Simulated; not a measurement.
**MgSe: the effect of functional**

MgSe:

```xyz
2
Lattice="0.0000 2.7072 2.7072 2.7072 0.0000 2.7072 2.7072 2.7072 0.0000" Properties=species:S:1:pos:R:3 pbc="T T T"
Se    2.7072    2.7072    2.7072
Mg    0.0000    0.0000    0.0000
```

The cell isn't the ideal one: volume scaled by 0.98.

Alike in all runs:

```yaml
Program: an electronic-structure code
Task: single point
Potentials_or_basis: all-electron LAPW, scalar-relativistic
Basis_error_allowed: 0.001 eV/atom
k_mesh: 8 × 8 × 8
Occupations: fermi-dirac, width 0.05 eV
Spin: no spin polarisation
```

| functional | cutoff | gap on the mesh (eV) | pressure (GPa) |
| --- | --- | --- | --- |
| LDA | 196 eV (chosen from the basis error) | ? | ? |
| PBEsol | 195 eV (chosen from the basis error) | 1.81 | 1.3 |
| r2SCAN | 195 eV (chosen from the basis error) | 2.53 | 2.2 |

Q: What does the run with functional LDA give?

A: gap on the mesh 1.70 eV; pressure -0.8 GPa.

A k mesh can miss the band edges.

Runs at the PBE level aren't shown here.

Wall times with 2 atoms in the input: LDA single point, 1.5 s; PBEsol single point, 1.6 s; r2SCAN single point, 2 s. They ran on one thread of AMD EPYC 9R45 (Zen 5). This isn't a like-for-like benchmark. The hosts were shared, and the program was a development build.
